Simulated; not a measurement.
InHg: the change of pressure and energy less free atoms with volume per atom

Results calculated with an electronic-structure code, not measured. Periodic Kohn-Sham DFT of a crystal at fixed atoms; pressure and stress are positive in compression; the energy is the free energy less that of spherical unpolarised free atoms; site moments are those in the method's own spheres, positive along +z.

Cell of the first row (space group R-3m, No. 166):
```
CELL_PARAMETERS angstrom
1.74950 1.01010 4.29970
-1.74950 1.01010 4.29970
0.00000 -2.02020 4.29970
ATOMIC_POSITIONS crystal
In 0.50000 0.50000 0.50000
Hg 0.00000 0.00000 0.00000
```

Settings of every row: method all-electron LAPW; functional PBEsol; relativity scalar; k mesh 11x11x11; filling fermi-dirac; smearing width 0.05 eV; basis error target 1 meV/atom; nucleus gaussian.

Atom start moment: 0 on all atoms.

Limits: no spin-orbit coupling on heavy atoms.

| row | volume per atom (Å³) | pressure (GPa) | energy less free atoms (eV/atom) |
| --- | --- | --- | --- |
| 1 | 22.796 | 3.81 | -1.7834 |
| 2 | 23.281 | 2.554 | -1.7929 |
| 3 | 23.766 | 1.472 | -1.799 |
| 4 | 24.008 | 0.986 | -1.8008 |
| 5 | 24.251 | 0.529 | -1.802 |
| 6 | 24.493 | 0.097 | -1.8024 |
| 7 | 24.736 | -0.311 | -1.8023 |
| 8 | 25.221 | -1.058 | -1.8002 |
| 9 | 25.706 | ? | ? |

Question: what pressure and energy less free atoms should row 9 give?

Worked fit of pressure. Take u = (V_r/V)^(2/3) − 1 with V_r = 24.13 Å³ an atom, which is twice the finite (Eulerian) strain; such expansions in the strain, on which the Birch-Murnaghan equation of state is built, carry the rest volume and the bulk modulus. The shown rows have u = 0.03864, 0.02417, 0.01018, 0.00338, -0.00333, -0.0099, -0.0164, -0.02905. Least squares give pressure = 0.7514 + 68.234 × u + 237.39 × u² + 1161 × u³ GPa; a parabola predicts inner rows, each left out in turn, worse (root mean square 0.012 against 0.0026 GPa). The rows lie off it by 0.001, -0.002, 0.000, 0.001, 0.002, -0.001, -0.002, 0.001. The pressure vanishes at u = -0.0114, or V = 24.55 Å³ an atom, and there the bulk modulus at fixed shape and fractions is B = −V dP/dV = (2/3)(1 + u) dP/du = 41.7 GPa. Letting shape and atoms relax would as a rule lower it, by much in layered, chain or molecular crystals. The withheld row has u = -0.0413, so the fit gives 0.7514 + 68.234 × (-0.0413) + 237.39 × (-0.0413)² + 1161 × (-0.0413)³ = -1.744 GPa.

The calculation gave -1.715 GPa. The fit lies 0.029 GPa (1.7 % of the value, 0.52 % of the column's range) below it; its largest miss of a shown row is 0.002 GPa. This row lies beyond the range of the fit.

Worked fit of energy less free atoms. Take u = (V_r/V)^(2/3) − 1 with V_r = 24.13 Å³ an atom, which is twice the finite (Eulerian) strain; such expansions in the strain, on which the Birch-Murnaghan equation of state is built, carry the rest volume and the bulk modulus. The shown rows have u = 0.03864, 0.02417, 0.01018, 0.00338, -0.00333, -0.0099, -0.0164, -0.02905. Least squares give energy less free atoms = −1.8015 + 0.1743 × u + 7.587 × u² eV/atom; a straight line predicts inner rows, each left out in turn, worse (root mean square 0.0026 against 6e-05 eV/atom). The rows lie off it by 0.0000, 0.0000, -0.0001, 0.0000, 0.0000, 0.0001, 0.0000, 0.0000. Its lowest point lies at u = -0.0115, or V = 24.55 Å³ an atom, and the curvature there gives the bulk modulus at fixed shape and fractions, B = (4/9)(1 + u)² E″(u)/V = 43 GPa. Letting shape and atoms relax would as a rule lower it, by much in layered, chain or molecular crystals. The withheld row has u = -0.0413, so the fit gives −1.8015 + 0.1743 × (-0.0413) + 7.587 × (-0.0413)² = -1.7958 eV/atom.

The calculation gave -1.7959 eV/atom. The fit lies 0.0001 eV/atom (0.53 % of the column's range) above it, one unit of the last digit. This row lies beyond the range of the fit.

Cost: 9 timed runs behind this (inputs of 2 atoms) took 51 to 62 s of wall time each (median 52 s), on one thread of Arm Neoverse V2. Launch command: `dft run input.yaml --threads 1 --pin off --max-ram 3072MiB --backend cpu --events-out ev --progress --plain --runs-dir out`. The hosts were shared, so the times are rough. The program was a development build.
